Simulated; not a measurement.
# LuSb2 (P1): convergence with ecutrho ratio

Aim: find how far ecutrho ratio must go before the results for LuSb2 settle, at PBE. This setting moves, with any that are tied to it; all else stays.

Program: an electronic-structure code. These are calculated values, not measurements. Logs are shortened: lines on timing, memory, paths and dates and some standing lists are left out, and cuts for length are marked.

**1. The cell of the first run**

The typed cell holds 3 atoms: a = 3.557 Å, b = 3.557 Å, c = 8.629 Å, α = 90.00°, β = 90.00°, γ = 124.99°.

The cell comes from a database or a generator and needn't be the stable form of this composition.

The cell isn't the ideal one: atoms moved at random, drawn with an rms of 0.05 Å.

**2. With ecutrho ratio 4**

input.yaml

```yaml
crystal:
  lattice:
    - [1.642893, -3.155047, 0.0]
    - [1.642893, 3.155047, 0.0]
    - [0.0, 0.0, 8.628783]
  atoms:
    - { symbol: Lu, position: [-0.016957, -0.006711, 0.004272] }
    - { symbol: Sb, position: [-0.004591, 0.499959, 0.292575] }
    - { symbol: Sb, position: [0.515288, 0.002213, 0.715479] }
hamiltonian:
  xc: pbe
  pseudopotentials: { kind: paw }
kpoints:
  mp_grid: { grid: [7, 7, 3] }
scf:
  occupations: { method: fermi_dirac, width: 0.05 }
output:
  forces: true
  stress: true
  eigenvalues: true
basis:
  ecutrho_ratio: 4
```

Potentials or basis: built-in PAW.

Command:

```
$ dft run input.yaml --threads 2 --pin off --max-ram 5632MiB --backend cpu --events-out ev --progress --plain --runs-dir out
```

It took 10 s on 2 threads of Arm Neoverse V2, shared host; peak memory 0.43 GiB.

What came out:

```
Free energy            : -27701.9931 eV
Pressure               : -0.1 GPa
Largest force          : 0.204 eV/Å
Band gap on the k mesh : none (metal or under the smearing width)
```

**3. With ecutrho ratio 5**

input.yaml, as its differences from that of step 2:

```diff
@@ -21,2 +21,2 @@
 basis:
-  ecutrho_ratio: 4
+  ecutrho_ratio: 5
```

Potentials or basis: built-in PAW.

Command:

```
$ dft run input.yaml --threads 2 --pin off --max-ram 5632MiB --backend cpu --events-out ev --progress --plain --runs-dir out
```

Wall time 12 s (2 threads of Arm Neoverse V2, shared host); peak memory 0.45 GiB.

Results:

```yaml
Free_energy: -27701.9931 eV
Pressure: -0.1 GPa
Largest_force: 0.204 eV/Å
Band_gap_on_the_k_mesh: none (metal or under the smearing width)
```

**4. With ecutrho ratio 6**

input.yaml, as its differences from that of step 3:

```diff
@@ -21,2 +21,2 @@
 basis:
-  ecutrho_ratio: 5
+  ecutrho_ratio: 6
```

Command:

```
$ dft run input.yaml --threads 2 --pin off --max-ram 5632MiB --backend cpu --events-out ev --progress --plain --runs-dir out
```

Run time: 12 s. Hardware: 2 threads of Arm Neoverse V2, shared host; peak memory 0.46 GiB.

Results:

```
Free energy            : -27701.9931 eV
Pressure               : -0.1 GPa
Largest force          : 0.204 eV/Å
Band gap on the k mesh : none (metal or under the smearing width)
```

**5. With ecutrho ratio 8**

input.yaml, as its differences from that of step 4:

```diff
@@ -21,2 +21,2 @@
 basis:
-  ecutrho_ratio: 6
+  ecutrho_ratio: 8
```

Command:

```
$ dft run input.yaml --threads 2 --pin off --max-ram 5632MiB --backend cpu --events-out ev --progress --plain --runs-dir out
```

Wall time 12 s (2 threads of Arm Neoverse V2, shared host); peak memory 0.5 GiB.

Results (log left out):

```
Free energy            : -27701.9931 eV
Pressure               : -0.1 GPa
Largest force          : 0.204 eV/Å
Band gap on the k mesh : none (metal or under the smearing width)
```

**6. With ecutrho ratio 10**

input.yaml, as its differences from that of step 5:

```diff
@@ -21,2 +21,2 @@
 basis:
-  ecutrho_ratio: 8
+  ecutrho_ratio: 10
```

Potentials or basis: built-in PAW.

Command:

```
$ dft run input.yaml --threads 2 --pin off --max-ram 5632MiB --backend cpu --events-out ev --progress --plain --runs-dir out
```

It took 12 s on 2 threads of Arm Neoverse V2, shared host; peak memory 0.53 GiB.

It converged, with:

```
Free energy            : -27701.9931 eV
Pressure               : -0.1 GPa
Largest force          : 0.204 eV/Å
Band gap on the k mesh : none (metal or under the smearing width)
```

**7. With ecutrho ratio 12**

input.yaml, as its differences from that of step 6:

```diff
@@ -21,2 +21,2 @@
 basis:
-  ecutrho_ratio: 10
+  ecutrho_ratio: 12
```

Potentials or basis: built-in PAW.

Command:

```
$ dft run input.yaml --threads 2 --pin off --max-ram 5632MiB --backend cpu --events-out ev --progress --plain --runs-dir out
```

The log of the run:

```text
Warning: RAYON_NUM_THREADS=2 ignored (pool sized by the plan → 2); use --threads N
Engine: dft, aarch64-unknown-linux-gnu
Pseudopotentials: kind: paw
Pseudopotential: Lu, paw, valence charge 25, recommended cutoff 420 eV (normal), Lu.paw
Pseudopotential: Sb, paw, valence charge 15, recommended cutoff 420 eV (normal), Sb.paw
Functional definition: PBE
  parameter kappa = 0.804
  parameter beta = 0.06672455060314922
  exchange = pbe_x(kappa = kappa, mu = beta*pi^2/3)
  correlation = pbe_c(beta = beta)
Crystal: 3 atoms, lattice volume = 89.453 Å³
Basis set: ecut = 420 eV, 1743 PW (Γ), exchange–correlation on 90×90×200 points (8 copies of the dense FFT grid, shifted against one another)
Bands: 33, of which v1, the nominal top of the filled ones, is band 28 counted from 1 (27 counted from 0)
Symmetry: 1 space group operations
Space group: P1 (ITA 1), of the structure as read, at distance tolerance 4.5e-5 Å
k-points: 74 of 147 (time reversal used)
Non-local potential: Lu, projectors of the file, l = 0: 3, l = 1: 2, l = 2: 2, l = 3: 3
Non-local potential: Sb, projectors of the file, l = 0: 2, l = 1: 2, l = 2: 2, l = 3: 2
PAW form: soft (Blöchl's): semilocal exchange-correlation on the pseudo side does not see the compensation charge
PAW one-centre angular grid: Lu, 590 points (default); XC on 64 Gauss nodes
PAW one-centre angular grid: Sb, 590 points (default); XC on 64 Gauss nodes
Initial density: superposition of atomic densities (neutral atoms: chi_scale 0, normalization atom), corrected by the library's trained network
Initial wavefunctions: pseudopotential atomic-orbital guess
Functional: x = pbe(κ = 0.804, μ = 0.2195149727645171), c = pbe(β = 0.06672455060314922)
SCF iter   1: F=—  HF=-27702.003118 eV  |F-HF|=—  |Δ(HF+E_count)|=         —  Δρ=3.03e-3  dr2=5.68e-2  ethr=1.77e-3  ⟨swp⟩=7.9  Hψ=11430  notcnv=0
preconditioner: auto → LDOS  [metal: Δε(μ)=0.040 eV  Ē_g=18.722 eV  σ=0.050 eV  W_gap=0.19  n_scr=28 (ndim 8)  ℏωp=28.6 eV  f_vac=0.032  D(μ)=1.44/eV (n_scr^D=4)  β→1.0]
SCF iter   2: F=—  HF=-27702.003987 eV  |F-HF|=—  |Δ(HF+E_count)|=   8.69e-4  Δρ=3.24e-3  dr2=7.18e-2  ethr=1.03e-4  ⟨swp⟩=3.9  Hψ=5963  notcnv=0  defer=38
SCF iter   3: F=—  HF=-27701.993957 eV  |F-HF|=—  |Δ(HF+E_count)|=   1.00e-2  Δρ=1.15e-3  dr2=1.71e-3  ethr=1.03e-4  ⟨swp⟩=3.9  Hψ=4126  notcnv=0  defer=38
SCF iter   4: F=—  HF=-27701.993274 eV  |F-HF|=—  |Δ(HF+E_count)|=   6.83e-4  Δρ=4.63e-4  dr2=3.93e-4  ethr=3.11e-6  ⟨swp⟩=2.9  Hψ=5273  notcnv=0  defer=37
SCF iter   5: F=—  HF=-27701.993122 eV  |F-HF|=—  |Δ(HF+E_count)|=   1.52e-4  Δρ=1.81e-4  dr2=2.18e-5  ethr=7.15e-7  ⟨swp⟩=2.1  Hψ=4474  notcnv=0  defer=37
SCF iter   6: F=—  HF=-27701.993128 eV  |F-HF|=—  |Δ(HF+E_count)|=   6.04e-6  Δρ=1.81e-4  dr2=1.87e-5  ethr=3.97e-8  ⟨swp⟩=3.3  Hψ=5779  notcnv=0  defer=37
SCF iter   7: F=—  HF=-27701.993120 eV  |F-HF|=—  |Δ(HF+E_count)|=   7.43e-6  Δρ=2.33e-5  dr2=2.63e-7  ethr=3.39e-8  ⟨swp⟩=2.1  Hψ=4405  notcnv=0  defer=37
SCF iter   8: F=—  HF=-27701.993120 eV  |F-HF|=—  |Δ(HF+E_count)|=   4.13e-8  Δρ=1.33e-5  dr2=1.05e-7  ethr=1.82e-10  ⟨swp⟩=11.0  Hψ=16863  notcnv=0
SCF iter   9: F=-27701.993120 eV  HF=-27701.993120 eV  |F-HF|=6.20e-9  |Δ(HF+E_count)|=   1.34e-8  Δρ=3.93e-6  dr2=9.03e-9  ethr=1.82e-10  ⟨swp⟩=6.4  Hψ=11828  notcnv=0
SCF 1 converged in 9 iterations: F = -27701.993120 eV  dr2 = 9.03e-9
SCF converged after 9 iterations
Free energy (F): -27701.993120 eV
Harris-Foulkes:  -27701.993120 eV  (|F-HF|=6.20e-9)
Internal energy: -27701.980162 eV  (E = F + TS)
E sigma→0 (E₀):  -27701.986641 eV
Entropy (-TS):   -0.012958 eV (-4.319 meV/atom)
Fermi energy:    10.641755 eV
--- Per-component energies (eV) ---
  E_band       = -375.209899
  E_kinetic    = 832.067424
  E_local      = -11786.996969  (includes V_loc(G=0)·N_el)
  E_nonlocal   = 1299.525959
  E_hartree    = 5182.854511
  E_xc         = -495.071303
  E_vxc        = -450.729277  (∫ρ·V_xc dr)
  E_paw        = -16523.906838  (= ΣΔE_a)
  E_vpaw       = -634.777570  (= ΣTr[D̂ρ^β])
  E_aug_tail   = 0.000001  (compensation charges beyond the density's cutoff)
  E_ewald      = -6210.452946
  E_smearing   = -0.012958  (= −TS)
  E_closure    = -0.000000  (closes the sum)
  Σ components = -27701.993120   (vs F -27701.993120, Δ=0.00e0)
--- Forces (eV/Å), atoms counted from 1 ---
  atom   1  Lu     0.09568914    -0.16494213     0.01237643
  atom   2  Sb     0.00485172    -0.00601337    -0.06113790
  atom   3  Sb    -0.10053932     0.17092616     0.04875148
  max |Σ_I F_I| component: 2.94e-5 eV/Å
--- Stress (GPa, compression-positive) ---
       -0.078523      -0.008073       0.454542
       -0.008073       0.533454      -0.788536
        0.454542      -0.788536      -0.839303
  P = ⅓ Tr σ = -0.1281 GPa (-1.281 kbar)
--- Band table (eV; the first three rows and the last of 74) ---
  k-point 0: bands = ["-45.3593", "-17.9627", "-17.9609", "-17.9252", "-17.9239", "-17.8209", "-17.8189", "-17.8148", "-17.8097", "-17.8075", "-17.8053", "-16.1168", "-15.8854", "-15.8305", "-0.2165", "0.5301", "5.6699", "5.8184", "5.8391", "5.8693", "5.8886", "5.8929", "5.8974", "5.9282", "9.6646", "9.8884", "12.4558", "13.0849", "13.8559", "13.9382", "15.5871", "15.6370", "15.7282"]
  k-point 1: bands = ["-45.3593", "-17.9625", "-17.9611", "-17.9255", "-17.9236", "-17.8206", "-17.8194", "-17.8134", "-17.8111", "-17.8088", "-17.8038", "-16.1168", "-15.8853", "-15.8305", "-0.0594", "0.3091", "5.8184", "5.8385", "5.8639", "5.8748", "5.8888", "5.8945", "5.9282", "6.2490", "8.0794", "11.0055", "12.4686", "13.0228", "13.9122", "13.9683", "15.4091", "15.8655", "16.0113"]
  k-point 2: bands = ["-45.3545", "-17.9490", "-17.9464", "-17.9275", "-17.9244", "-17.8234", "-17.8213", "-17.8200", "-17.8143", "-17.8022", "-17.7999", "-16.1011", "-15.9298", "-15.8927", "0.1368", "0.8425", "5.8305", "5.8472", "5.8579", "5.8742", "5.8775", "5.8915", "5.9112", "6.1534", "9.7725", "10.3139", "12.0676", "12.4370", "13.0508", "13.3093", "13.9838", "14.6420", "15.3760"]
  k-point 73: bands = ["-45.3402", "-17.9346", "-17.9333", "-17.9064", "-17.9010", "-17.8380", "-17.8358", "-17.8284", "-17.8228", "-17.7836", "-17.7793", "-16.1564", "-16.0483", "-15.9939", "1.9670", "2.2540", "5.8460", "5.8601", "5.8636", "5.8650", "5.8768", "5.8911", "5.9023", "8.1913", "8.4818", "8.8206", "9.5380", "10.3086", "10.5447", "12.5491", "13.0161", "14.1309", "15.0640"]
```

Run time: 12 s. Hardware: 2 threads of Arm Neoverse V2, shared host; peak memory 0.58 GiB.

Results:

```yaml
Free_energy: -27701.9931 eV
Pressure: -0.1 GPa
Largest_force: 0.204 eV/Å
Band_gap_on_the_k_mesh: none (metal or under the smearing width)
```

**8. Result**

```tsv
ecutrho ratio	energy less the tightest run, at zero smearing (meV/atom)	SCF cycles	CPU time (s)	peak memory (GiB)
4	0.00	8	21	0.43
5	0.00	9	24	0.45
6	0.00	9	24	0.46
8	0.00	9	25	0.5
10	0.00	9	24	0.53
12	0.00	9	25	0.58
```

Against the tightest run, the energy stays within 1 meV/atom from 4 on. The tightest run that finished is the yardstick and may itself not be fully converged.
